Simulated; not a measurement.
Clean, relaxed (110) surface of Mo, space group Im-3m (No. 229) (top face towards +c; atoms held fixed, by place in the list: 1, 2, 3, 4, 5, 6, 7, 8):

```
CELL_PARAMETERS angstrom
5.42169 0.00000 0.00000
-1.80723 5.11162 0.00000
0.00000 0.00000 23.64019
ATOMIC_POSITIONS crystal
Mo 0.25000 0.25000 0.35956
Mo 0.25000 0.75000 0.35956
Mo 0.75000 0.25000 0.35956
Mo 0.75000 0.75000 0.35956
Mo 0.50000 0.50000 0.45319
Mo 0.50000 0.00000 0.45319
Mo 0.00000 0.50000 0.45319
Mo 0.00000 0.00000 0.45319
Mo 0.75000 0.75000 0.54726
Mo 0.75000 0.25000 0.54726
Mo 0.25000 0.75000 0.54726
Mo 0.25000 0.25000 0.54726
Mo 0.00000 0.00000 0.63791
Mo 0.00000 0.50000 0.63791
Mo 0.50000 0.00000 0.63791
Mo 0.50000 0.50000 0.63791
```

All numbers below come from an electronic-structure code, DFT PBE+D3(BJ), scalar-relativistic, plane waves, PAW. Settings: cutoff 420 eV, Γ-centred mesh 6×6×1 on the computed 16-atom cell, Gaussian smearing of 0.10 eV; no spin polarisation. The cell repeats along c with a dipole correction in the vacuum.

Zn (atom) is adsorbed on the top face, one adsorbate per 27.7 Å², and relaxed from 2 starting sites (fractions of a and b). E_ads counts from the clean slab and the free adsorbate (spin-polarised where it has unpaired electrons); negative means bound. Heights count from the highest slab atom after relaxation. Δφ is the top face's. Δp counts per cell along +c. Bonded neighbours lie within 1.25 times the sum of covalent radii (1.35 for H) and, on that scale, within 12 % of the closest. With the adsorbate the cell is lengthened along c to keep the vacuum.

```csv
start,ends at,E_ads (eV),height (Å),shortest contact,Δφ (eV),Δp (e·Å)
"top (Mo) at (0.00, 0.00)","(0.00, 0.00), 1 bonded neighbour (Mo)",-1.28,2.49,Zn–Mo 2.50 Å,-1.12,+0.158
"hollow (Mo-Mo-Mo) at (0.17, 0.83)","(0.25, 0.75), 2 bonded neighbours (Mo)",-1.78,1.99,Zn–Mo 2.61 Å,-0.65,+0.084
```

Among the sites tried, the lowest end comes from the hollow (Mo-Mo-Mo) at (0.17, 0.83) start; other sites may lie lower.

Each end is the local minimum or symmetric point that its start leads to. The slab is only 6.6 Å thick, so the energies aren't converged with thickness.

For at least one of the starts the bottom face's work function also shifts by over 0.1 eV: the slab is too thin to screen the adsorbate, so the work functions aren't converged with thickness.

Wall times, where recorded: PBE+D3(BJ) cell relaxation, 1.8 s on 4 threads; PBE+D3(BJ) single point, 9.2 s on one thread; PBE+D3(BJ) relaxation (3 runs, 16 to 17 atoms), 5.4 to 10 min each on 2 threads. They ran on various AMD EPYC and Intel Xeon processors (where recorded). Launch command of the longest: `dft run input.yaml --threads 2 --pin off --max-ram 5120MiB --backend cpu --events-out ev --progress --plain --runs-dir out`. This isn't a like-for-like benchmark. Some hosts were shared with other jobs. The program was a development build.
